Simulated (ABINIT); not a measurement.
Write the native input for ABINIT 10.8.3 (patched build) that does the following.

* Task: band structure
* Functional: r2SCAN
* Potentials or basis: JTH PAW PBE v2.0
* Cutoff: 707 eV
* k mesh: 8 × 8 × 4
* Occupations: fermi-dirac, width 0.05 eV
* Spin: no spin polarisation
* Fine-grid cutoff: 1306.15 eV

Crystal: SnSeS.

```xyz
3
Lattice="3.7602 0.0000 0.0000 -1.8801 3.2564 0.0000 0.0000 0.0000 6.3640" Properties=species:S:1:pos:R:3 pbc="T T T"
Sn    0.0000    2.1710    0.0487
Se    0.0000    0.0000    4.8221
S     1.8801    1.0855    1.4933
```

The cell comes from a database or a generator and needn't be the stable form of this composition.

These files were run (other wordings do the same):

run.abi

```
ndtset 2

pp_dirpath "./"
pseudos "Sn.GGA_PBE-JTH.xml, Se.GGA_PBE-JTH.xml, S.GGA_PBE-JTH.xml"

acell 3.76020271 3.76020271 6.36402501 Angstrom
rprim
     1.0000000000     0.0000000000     0.0000000000
    -0.5000000000     0.8660254038     0.0000000000
     0.0000000000     0.0000000000     1.0000000000
ntypat 3
znucl 50 34 16
natom 3
typat 1 2 3
xred
     0.3333333333     0.6666666667     0.0076460600
     0.0000000000     0.0000000000     0.7577104000
     0.6666666667     0.3333333333     0.2346445400

ecut 26.0
pawecutdg 48.0

ixc -497498
usekden 1
pawxcdev 0

occopt 3
tsmear 0.05 eV

nstep 100

iomode 3
prtwf 0
prteig 0
prtebands 0
enunit 1
prtden1 1
prtkden1 1

kptopt1 1
ngkpt1 8 8 4
nshiftk1 1
shiftk1 0.0 0.0 0.0
nband1 17
tolvrs1 1.0e-7

iscf2 -2
getden2 1
getkden2 1
nband2 23
nbdbuf2 4
tolwfr2 1.0e-11
kptopt2 -7
ndivsm2 6
prteig2 1
kptbounds2
     0.0000000000     0.0000000000     0.0000000000
     0.5000000000     0.0000000000     0.0000000000
     0.3333333333     0.3333333333     0.0000000000
     0.0000000000     0.0000000000     0.0000000000
     0.0000000000     0.0000000000     0.5000000000
     0.5000000000     0.0000000000     0.5000000000
     0.3333333333     0.3333333333     0.5000000000
     0.0000000000     0.0000000000     0.5000000000
```

Potentials or basis: JTH PAW PBE v2.0.

Run with:

```sh
$ abinit run.abi > log 2>&1
```

Results of the run:

The pressure is -0.1 GPa and the largest force is 0.016 eV/Å. The band gap on the k mesh is 1.28 eV, indirect (least direct gap 1.74 eV) and the band gap along the path is 1.28 eV, indirect (least direct gap 1.81 eV). The valence electrons inside the program's atomic spheres are Sn 11.83; Se 3.96; S 3.54.

Caveat: the PAW data sets were made with another functional, which shifts forces and pressure a little; spin-orbit coupling is left out, which moves the levels of the heavy elements.

Run time: 8.6 min on 1 thread of Arm Neoverse V2, on a shared host, peak memory 0.24 GiB.
